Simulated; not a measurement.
KCrF3:

```
Cr K F
1.0
     4.21964    0.00000    0.00000
     0.00000    4.21964    0.00000
     0.00000    0.00000    4.21964
Cr K F
1 1 3
Cartesian
  0.0000 0.0000 0.0000
  2.1098 2.1098 2.1098
  0.0000 2.1098 0.0000
  0.0000 0.0000 2.1098
  2.1098 0.0000 0.0000
```

Measurements of this composition are mostly on another form, of space group No. 12.

| Quantity | Value |
| --- | --- |
| Program | unnamed code |
| Task | single point |
| Functional | PBE |
| Potentials or basis | built-in PAW |
| Cutoff | 420 eV (not typed: the program's choice for these potentials) |
| k mesh | 6 × 6 × 6 |
| Occupations | fermi-dirac, width 0.05 eV |
| Spin | collinear spin, ferromagnetic start |
| Starting moments | [3.0, 0.0, 0.0, 0.0, 0.0] μB |

On this cell: pressure -1.1 GPa; largest force zero by symmetry; net moment 4.00 μB per cell; site moments Cr +3.25; K +0.00; F +0.03 μB; band gap on the k mesh none (metal or under the smearing width).

The same run follows on a disturbed copy (atoms moved at random, drawn with an rms of 0.05 Å):

```
CELL_PARAMETERS angstrom
4.21964 0.00000 0.00000
0.00000 4.21964 0.00000
0.00000 0.00000 4.21964
ATOMIC_POSITIONS crystal
Cr 0.99824 0.00009 0.99572
K 0.51400 0.48670 0.50112
F 0.99093 0.50234 0.00261
F 0.01364 0.99432 0.49246
F 0.50599 0.00238 0.99933
```

Question: What changes?

Answer: The energy (extrapolated to zero smearing) moves by +3.0 meV/atom; pressure -1.0 GPa; largest force 0.286 eV/Å; net moment 4.00 μB per cell; site moments Cr +3.21; K +0.00; F +0.03 μB; band gap on the k mesh none (metal or under the smearing width).

Forces in eV/Å, atoms in the order of the input:
```
Cr   0.286 -0.015  0.000
K   -0.061  0.059 -0.027
F    0.073 -0.097 -0.073
F   -0.092  0.056  0.149
F   -0.206 -0.003 -0.049
```

Caveats: a cell with one magnetic atom can't hold antiferromagnetic order, which such compounds often take; semilocal functionals often make such compounds metallic where correlation or magnetic order opens a gap, which also shifts bond lengths.

Time and hardware: of two timed runs behind this (PBE single point; inputs of 5 atoms), the shorter took 4.5 s of wall time and the longer 54 s, on 2 threads of Arm Neoverse V1. Launch command: `dft run input.yaml --threads 2 --pin off --max-ram 5120MiB --backend cpu --events-out ev --progress --plain --runs-dir out`. The hosts were shared with other jobs. The program was a development build.
